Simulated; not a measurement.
# Mn3Al: a faulty run and its cure

The input below was meant for crystalline Mn3Al, with PBE, plane waves and PAW.

```yaml
crystal:
  lattice:
    - [0.0, 2.858028, 2.858028]
    - [2.858028, 0.0, 2.858028]
    - [2.858028, 2.858028, 0.0]
  atoms:
    - { symbol: Mn, position: [0.75, 0.75, 0.75], spin: 1.12 }
    - { symbol: Mn, position: [0.25, 0.25, 0.25], spin: 1.12 }
    - { symbol: Mn, position: [0.0, 0.0, 0.0], spin: 0.95 }
    - { symbol: Al, position: [0.5, 0.5, 0.5] }
basis:
  ecutwfc: 420
kpoints:
  mp_grid: { grid: [1, 1, 1] }
hamiltonian:
  xc: pbe
scf:
  occupations: { method: gaussian, width: 0.1 }
output:
  forces: true
  stress: true
  eigenvalues: true
  populations: true
magnetization:
  spin_polarized: true
```

Command:

```bash
dft run input.yaml --threads 1 --pin off --max-ram 2560MiB --backend cpu --events-out ev --progress --plain --runs-dir out
```

From the log (HF is the Harris–Foulkes energy, dr2 the density residual in eV):

```text
Basis set: ecut = 420 eV, 941 PW (Γ), exchange–correlation on 60×60×60 points (8 copies of the dense FFT grid, shifted against one another)
Bands: 31, of which v1, the nominal top of the filled ones, is band 24 counted from 1 (23 counted from 0)
Symmetry: 48 space group operations
Space group: Fm-3m (ITA 225), of the structure as read, at distance tolerance 3.6e-5 Å
k-points: 1
Initial density: superposition of atomic densities
Starting moments: Σ|m| = 3.19 μB on 3 of 4 sites
SCF iter   1: HF=-12227.550092 eV  Δρ=1.32e-1 (↑1.28e-1 ↓1.32e-1) dr2=2.32e0  dr2_m=6.65e0  M=6.000 μB ∫|m|=6.049 μB
SCF iter   2: HF=-12228.926756 eV  Δρ=8.83e-2 (↑8.83e-2 ↓8.68e-2) dr2=3.17e0  dr2_m=2.63e0  M=6.000 μB ∫|m|=6.115 μB
SCF iter   3: HF=-12232.788725 eV  Δρ=1.11e-1 (↑1.11e-1 ↓6.78e-2) dr2=1.32e0  dr2_m=3.18e0  M=6.000 μB ∫|m|=6.381 μB
SCF iter   4: HF=-12234.902568 eV  Δρ=6.60e-2 (↑6.60e-2 ↓3.13e-2) dr2=1.40e0  dr2_m=7.94e-1  M=6.000 μB ∫|m|=6.460 μB
   ...
SCF iter  13: HF=-12234.932483 eV  Δρ=2.28e-5 (↑1.93e-5 ↓2.28e-5) dr2=4.93e-7  dr2_m=6.17e-8  M=6.000 μB ∫|m|=6.528 μB
SCF iter  14: HF=-12234.932483 eV  Δρ=4.03e-6 (↑3.31e-6 ↓4.03e-6) dr2=1.41e-8  dr2_m=1.14e-9  M=6.000 μB ∫|m|=6.528 μB
SCF iter  15: F=-12234.932483 eV  HF=-12234.932483 eV  Δρ=8.78e-7 (↑8.78e-7 ↓6.96e-7) dr2=8.34e-10  dr2_m=3.28e-11  M=6.000 μB ∫|m|=6.528 μB
SCF 1 converged in 15 iterations: F = -12234.932483 eV  dr2 = 8.34e-10
SCF converged after 15 iterations
Magnetization: 6.0000 μB (27.0000 up, 21.0000 down)
Absolute magnetization: 6.5300 μB (∫|ρ↑−ρ↓|, with the PAW one-centre terms)
Per-site moments (μB) at R_I (Å): [(2.7873, 1.0209), (2.7873, 1.0209), (0.4641, 1.0209), (-0.0871, 1.0209)]
Free energy (F): -12234.932483 eV
E sigma→0 (E₀):  -12234.904273 eV
Entropy (-TS):   -0.056419 eV (-14.105 meV/atom)
Fermi energy:    17.963643 eV
--- Forces (eV/Å), atoms counted from 1 ---
  atom   1  Mn     0.00000000     0.00000000    -0.00000000
  atom   2  Mn    -0.00000000    -0.00000000     0.00000000
  atom   3  Mn    -0.00000000     0.00000000     0.00000000
  atom   4  Al    -0.00000000    -0.00000000    -0.00000000
--- Stress (GPa, compression-positive) ---
      -10.121868      -0.000000       0.000000
       -0.000000     -10.121868      -0.000000
       -0.000000       0.000000     -10.121868
  P = ⅓ Tr σ = -10.1219 GPa (-101.219 kbar)
```

Problem. Which fault does the input hold?
A. Two atoms' positions swapped
B. An SCF threshold too tight for the iterations allowed
C. Spin-orbit coupling without non-collinear spin
D. Lattice vectors in bohr read as angstrom
E. One k-point for a metal

Solution. E. One point can't sample a Fermi surface. The cure is a converged mesh.

Mended input, as a difference (which also takes the starting moments of the reference run):

```diff
 crystal:
   atoms:
-    - { symbol: Mn, position: [0.75, 0.75, 0.75], spin: 1.12 }
-    - { symbol: Mn, position: [0.25, 0.25, 0.25], spin: 1.12 }
-    - { symbol: Mn, position: [0.0, 0.0, 0.0], spin: 0.95 }
+    - { symbol: Mn, position: [0.75, 0.75, 0.75], spin: 1.22 }
+    - { symbol: Mn, position: [0.25, 0.25, 0.25], spin: 1.22 }
+    - { symbol: Mn, position: [0.0, 0.0, 0.0], spin: 1.05 }
 kpoints:
-  mp_grid: { grid: [1, 1, 1] }
+  mp_grid: { grid: [12, 12, 12] }
```

The mended run converges, with a pressure of -0.51 GPa, no gap, site moments (μB) Mn +1.02 (×2), Mn +0.87. The faulty run's energy lay 164 meV per atom lower. The faulty run also carried warnings: stability check not made.

Time of the mended run: 9.5 s on 1 thread of AMD EPYC 9R45 96-Core Processor (Zen 5), on a shared host, peak memory 0.54 GiB.